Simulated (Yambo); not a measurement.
A run of Yambo 5.3.0 is set up as follows.

Contents of optics3.in:

```
optics
chi
tddft
Chimod= "LRC"
% BndsRnXd
 1 | 51 |
%
NGsBlkXd= 3 Ry
% LongDrXd
 1 | 0 | 0 |
%
% QpntsRXd
 1 | 1 |
%
% EnRngeXd
 0 | 20 | eV
%
% DmRngeXd
 0.1 | 0.1 | eV
%
ETStpsXd= 200
LRC_alpha= -0.2
```

The input scf.in:

```
&CONTROL
  calculation = 'scf'
  prefix = 'pwscf'
  outdir = './tmp'
  pseudo_dir = './pseudo'
/
&SYSTEM
  ibrav = 0
  nat = 4
  ntyp = 2
  ecutwfc = 102
  nbnd = 36
  occupations = 'smearing'
  smearing = 'fd'
  degauss = 0.00367493
  force_symmorphic = .true.
/
&ELECTRONS
  conv_thr = 8d-10
  electron_maxstep = 120
  mixing_beta = 0.5
/
ATOMIC_SPECIES
Cd   112.4140 Cd.upf
O     15.9990 O.upf
CELL_PARAMETERS angstrom
   3.6438946123    0.0000000000    0.0000000000
  -1.8219473062    3.1557053030    0.0000000000
   0.0000000000    0.0000000000    5.7284941100
ATOMIC_POSITIONS crystal
Cd     0.3333333333    0.6666666667    0.9986615200
Cd     0.6666666667    0.3333333333    0.4986615200
O      0.3333333333    0.6666666667    0.3862384800
O      0.6666666667    0.3333333333    0.8862384800
K_POINTS automatic
12 12 6 0 0 0
```

nscf.in

```
&CONTROL
  calculation = 'nscf'
  prefix = 'pwscf'
  outdir = './tmp'
  pseudo_dir = './pseudo'
/
&SYSTEM
  ibrav = 0
  nat = 4
  ntyp = 2
  ecutwfc = 102
  nbnd = 56
  occupations = 'smearing'
  smearing = 'fd'
  degauss = 0.00367493
  force_symmorphic = .true.
/
&ELECTRONS
  conv_thr = 1d-08
  diago_full_acc = .true.
  diago_thr_init = 1d-06
/
ATOMIC_SPECIES
Cd   112.4140 Cd.upf
O     15.9990 O.upf
CELL_PARAMETERS angstrom
   3.6438946123    0.0000000000    0.0000000000
  -1.8219473062    3.1557053030    0.0000000000
   0.0000000000    0.0000000000    5.7284941100
ATOMIC_POSITIONS crystal
Cd     0.3333333333    0.6666666667    0.9986615200
Cd     0.6666666667    0.3333333333    0.4986615200
O      0.3333333333    0.6666666667    0.3862384800
O      0.6666666667    0.3333333333    0.8862384800
K_POINTS automatic
6 6 4 0 0 0
```

Potentials or basis: PseudoDojo 0.4.1 SR PBEsol standard.

The run is started by

```console
$ OMP_NUM_THREADS=1 pw.x -in scf.in > scf.out
$ OMP_NUM_THREADS=1 pw.x -in nscf.in > nscf.out
$ cd tmp/pwscf.save; p2y; mv SAVE ../..; cd ../..
$ OMP_NUM_THREADS=1 yambo
$ OMP_NUM_THREADS=1 yambo -F optics3.in -J optics3 -C optics3_out
```

Task: Estimate the band gap on the k mesh, mean-field level.

Result: None (metal or under the smearing width).

Dielectric function (along the field direction of the input):
```csv
energy (eV),real part,imaginary part
0.30,-5.35,21.62
0.90,6.93,2.90
1.61,2.89,1.67
2.31,2.56,1.31
3.02,4.61,1.50
3.62,2.09,2.91
4.32,3.52,0.96
5.03,2.13,4.26
5.73,2.20,2.30
6.33,2.24,1.31
7.04,2.79,1.39
7.74,2.91,2.64
8.44,2.87,4.13
9.05,1.74,3.42
9.75,0.32,2.84
10.45,1.33,3.23
11.16,-0.03,2.51
11.76,0.19,2.43
12.46,0.27,2.21
13.17,-0.55,1.69
13.87,0.06,0.91
14.47,0.46,0.77
15.18,0.43,0.83
15.88,0.32,0.63
16.58,0.40,0.72
17.19,0.70,0.53
17.89,0.41,0.89
18.59,0.66,0.70
19.30,0.61,0.67
20.00,0.79,0.68
```

Caveat: the intraband (Drude) term of the metal is left out; the ground state has no gap, which makes the many-body step unreliable; the long-range kernel's strength is typed, not fitted to the crystal's screening; spectra need much finer meshes, so this one isn't converged; independent-particle spectra lack excitons.

Time and hardware: the Yambo run behind this (4 atoms in its input) took 65 s (wall time) on one thread of Intel Xeon at 2.5 GHz (Skylake/Cascade Lake). The host was shared with other jobs, which can slow a run. The ground-state run before it isn't counted.
